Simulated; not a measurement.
# InTe: response to strain

Aim: deform InTe (z strained by +3 % at fixed volume) and compute stress, forces and field gradients with LAPW, PAW and all-electron datasets made for the crystal.

Program: an electronic-structure code. Level of theory: DFT PBE, scalar-relativistic. These are calculated values, not measurements.

**1. The structure to begin with**

It takes space group Pm-3m (No. 221, cubic). The conventional cell has a = 3.610 Å, b = 3.610 Å, c = 3.610 Å, α = 90.00°, β = 90.00°, γ = 90.00°. In (site symmetry m-3m) has 8 Te at 3.13 Å as nearest neighbours. Te (site symmetry m-3m) is surrounded by 8 In at 3.13 Å.

As a file:

```xyz
2
Lattice="3.6100 0.0000 0.0000 0.0000 3.6100 0.0000 0.0000 0.0000 3.6100" Properties=species:S:1:pos:R:3 pbc="T T T"
In    0.0000    0.0000    0.0000
Te    1.8050    1.8050    1.8050
```

Atoms are numbered in the order of the input: In1, Te2.

**2. The deformed structure**

Space group Pm-3m before, P4/mmm after.

**3. LAPW, all electrons**

Contents of input.yaml:

```yaml
crystal:
  lattice:
    - [3.5570386943, 0.0, 0.0]
    - [0.0, 3.5570386943, 0.0]
    - [0.0, 0.0, 3.7183]
  atoms:
    - { symbol: In, position: [0.0, 0.0, 0.0] }
    - { symbol: Te, position: [0.5, 0.5, 0.5] }
kpoints:
  mp_grid: { grid: [10, 10, 10] }
scf:
  occupations: { method: fermi_dirac, width: 0.05 }
hamiltonian:
  xc: pbe
  pseudopotentials: { kind: all_electron, lapw: { basis_error: 0.001 } }
output:
  forces: true
  stress: true
  eigenvalues: true
```

The program printed, shortened:

```text
LAPW: plane waves up to 7.075 Å⁻¹, error target 1.0e-3 eV per atom; small_component_spin mean_spin; In in spheres of 1.585 Å, 21 of its electrons in bands, Dirac shells []; Te in spheres of 1.543 Å, 24 of its electrons in bands, Dirac shells []
[...]
Pseudopotentials: kind: all_electron
Pseudopotential: In, LAPW, valence charge 21, Koelling and Harmon's equation, gaussian nucleus
Pseudopotential: Te, LAPW, valence charge 24, Koelling and Harmon's equation, gaussian nucleus
Functional definition: PBE
[...]
Crystal: 2 atoms, lattice volume = 47.046 Å³
Basis set: ecut = 190.70025032792336 eV, 265 PW (Γ), exchange–correlation at level 2
Bands: 27, of which v1, the nominal top of the filled ones, is band 23 counted from 1 (22 counted from 0)
Symmetry: 16 space group operations
Space group: P4/mmm (ITA 123), of the structure as read, at distance tolerance 3.6e-5 Å
k-points: 126 of 1000
[...]
SCF iter   1: F=—  HF=-344930.159013 eV  |F-HF|=—  |Δ(HF+E_count)|=         —  Δρ=1.15e-2  dr2=1.24e-1  ethr=2.76e-4  ⟨swp⟩=3.0  Hψ=22334  notcnv=0
[...]
SCF iter   9: F=-344930.095136 eV  HF=-344930.095136 eV  |F-HF|=4.66e-10  |Δ(HF+E_count)|=   6.90e-8  Δρ=5.55e-6  dr2=1.74e-8  ethr=4.21e-10  ⟨swp⟩=3.0  Hψ=10509  notcnv=0
[...]
SCF converged after 9 iterations
Free energy (F): -344930.095136 eV
[...]
E sigma→0 (E₀):  -344930.090531 eV
Entropy (-TS):   -0.009209 eV (-4.604 meV/atom)
Fermi energy:    16.418150 eV
[...]
--- Forces (eV/Å), atoms counted from 1 ---
  atom   1  In    -0.00000000     0.00000000     0.00000000
  atom   2  Te    -0.00000000    -0.00000000     0.00000000
[...]
--- Stress (GPa, compression-positive) ---
       14.344746       0.000000       0.000000
        0.000000      14.344746       0.000000
        0.000000       0.000000      13.284380
  P = ⅓ Tr σ = 13.9913 GPa (139.913 kbar)
--- Band table (eV; the first three rows and the last of 126) ---
  k-point 0: bands = ["-143.1999", "-99.0597", "-93.2493", "-93.2493", "-93.2296", "-57.5483", "-57.5483", "-57.5446", "-20.6109", "-20.5947", "-20.5861", "-20.5796", "-20.5796", "1.6928", "1.7237", "1.8888", "1.8888", "1.9005", "2.7738", "13.8757", "14.1414", "14.9330", "14.9330", [...]
[...]
```

Wall time 33 s (1 thread, shared host).

This run gives: pressure 13.99 GPa; no gap.

**4. PAW on the default files**

Edit input.yaml of step 3 so:

```diff
@@ -14,3 +14,3 @@
   xc: pbe
-  pseudopotentials: { kind: all_electron, lapw: { basis_error: 0.001 } }
+  pseudopotentials: { kind: paw }
 output:
@@ -19 +19,2 @@
   eigenvalues: true
+  efg: { contact_densities: true }
```

The program printed, shortened:

```text
In, Te: output.efg is read without spin–orbit coupling, which moves field gradients at and beside such atoms by some per cent and up to a factor of two; PAW files take it under magnetization.noncollinear and magnetization.spin_orbit
[...]
Pseudopotentials: kind: paw
Pseudopotential: In, paw, valence charge 13, recommended cutoff 420 eV (normal)
Pseudopotential: Te, paw, valence charge 16, recommended cutoff 420 eV (normal)
[... 1 set-up line as earlier in the session ...]
[...]
Crystal: 2 atoms, lattice volume = 47.046 Å³
Basis set: ecut = 420 eV, 929 PW (Γ), exchange–correlation on 48×48×50 points (8 copies of the dense FFT grid, shifted against one another)
Bands: 19, of which v1, the nominal top of the filled ones, is band 15 counted from 1 (14 counted from 0)
[... 2 set-up lines as earlier in the session ...]
k-points: 126 of 1000
[...]
  atom   1  In    -0.00000000     0.00000000     0.00000000
  atom   2  Te     0.00000000    -0.00000000    -0.00000000
[...]
--- Stress (GPa, compression-positive) ---
       14.336118       0.000000       0.000000
        0.000000      14.336118       0.000000
        0.000000       0.000000      13.274920
  P = ⅓ Tr σ = 13.9824 GPa (139.824 kbar)
--- PAW observables at the nuclei: V_zz in 10²¹ V/m², potentials from the cell's mean, atoms counted from 1 ---
  atom   1  In V_zz =    -0.591591   η = 0.0000   by run symmetry: allowed
            electrostatic potential = -7943.335000 V   contact ρ = 1133078.168990 e/Å³
  atom   2  Te V_zz =    -5.648595   η = 0.0000   by run symmetry: allowed
            electrostatic potential = -8653.160183 V   contact ρ = 1468761.519409 e/Å³
--- Band table (eV; the first three rows and the last of 126) ---
  k-point 0: bands = ["-23.8810", "-23.8648", "-23.8537", "-23.8478", "-23.8478", "-1.5745", "-1.5431", "-1.3779", "-1.3779", "-1.3666", "-0.4998", "10.6021", "10.8682", "11.6595", "11.6595", "16.8431", "17.1635", "21.7408", "22.0642"]
[...]
```

Wall time 8.6 s (1 thread, shared host).

Read from it: pressure 13.98 GPa; no gap; Vzz In1 -0.59 (η = 0.00), Te2 -5.65 (η = 0.00) (10²¹ V/m²).

**5. Datasets made for this crystal**

Edit input.yaml of step 4 so:

```diff
@@ -14,3 +14,3 @@
   xc: pbe
-  pseudopotentials: { kind: paw }
+  pseudopotentials: { kind: all_electron, datasets: crystal }
 output:
```

The program printed, shortened:

```text
[...]
In, Te: output.efg is read without spin–orbit coupling, which moves field gradients at and beside such atoms by some per cent and up to a factor of two; PAW files take it under magnetization.noncollinear and magnetization.spin_orbit
[...]
[... 1 set-up line as earlier in the session ...]
Pseudopotential: In, paw, valence charge 13, recommended cutoff 260 eV (normal), Koelling and Harmon's equation, gaussian nucleus
Pseudopotential: Te, paw, valence charge 16, recommended cutoff 260 eV (normal), Koelling and Harmon's equation, gaussian nucleus
[... 1 set-up line as earlier in the session ...]
[...]
Crystal: 2 atoms, lattice volume = 47.046 Å³
Basis set: ecut = 260 eV, 461 PW (Γ), exchange–correlation on 40×40×40 points (8 copies of the dense FFT grid, shifted against one another)
Bands: 14, of which v1, the nominal top of the filled ones, is band 10 counted from 1 (9 counted from 0)
[...]
        0.000000       0.000000      13.282271
  P = ⅓ Tr σ = 13.9892 GPa (139.892 kbar)
  It holds what live shells' own plane waves past their cutoff add
--- PAW observables at the nuclei: V_zz in 10²¹ V/m², potentials from the cell's mean, atoms counted from 1 ---
  atom   1  In V_zz =    -0.601625   η = 0.0000   by run symmetry: allowed
            electrostatic potential = -7943.224853 V   contact ρ = 1133019.236839 e/Å³
  atom   2  Te V_zz =    -5.709086   η = 0.0000   by run symmetry: allowed
            electrostatic potential = -8653.104722 V   contact ρ = 1468602.780338 e/Å³
--- Band table (eV; the first three rows and the last of 126) ---
  k-point 0: bands = ["1.6931", "1.7239", "1.8889", "1.8889", "1.9007", "2.7738", "13.8757", "14.1412", "14.9330", "14.9330", "20.1149", "20.4355", "25.0161", "25.3403"]
[...]
  guard bands above this table: 0 of the run's 14 bands, where the rule asks 2: the bands that hold charge and the lowest empty level above them stay in the table. A level can be missing at the table's top as with no guard band: raise scf.n_extra_bands
```

It took 17 s on 1 thread, shared host.

Result: pressure 13.99 GPa; Vzz In1 -0.60 (η = 0.00), Te2 -5.71 (η = 0.00) (10²¹ V/m²).

**6. Stress and forces compared**

Stress (GPa, compression positive):

```tsv
method	xx	yy	zz	yz	xz	xy
LAPW	14.34	14.34	13.28	0.00	0.00	0.00
PAW	14.34	14.34	13.27	0.00	0.00	0.00
crystal datasets	14.34	14.34	13.28	0.00	0.00	0.00
```

| method | pressure (GPa) | Vzz In1 (10²¹ V/m²) | Vzz Te2 (10²¹ V/m²) | SCF cycles, all passes | time |
| --- | --- | --- | --- | --- | --- |
| LAPW | 13.99 | – | – | 9 | 33 s |
| PAW | 13.98 | -0.59 | -5.65 | 7 | 8.6 s |
| crystal datasets | 13.99 | -0.60 | -5.71 | 9 | 17 s |

**7. Results**

| quantity | value |
| --- | --- |
| pressure | LAPW 13.99, PAW 13.98, crystal datasets 13.99 GPa |
| largest shear or deviatoric stress (LAPW) | 0.71 GPa |

**Reading.** The largest part of the stress beyond the pressure is 0.71 GPa in size, in the zz component; the atoms are carried along and not relaxed. No run of the undeformed cell stands beside it, so the pressure holds what the given cell had before the change. PAW: stress within 0.01 GPa of LAPW. Crystal datasets: stress within 0.01 GPa of LAPW. Spin-orbit coupling is left out, though the cell holds Te; in elements this heavy it can shift bands and gaps by tenths of an eV.
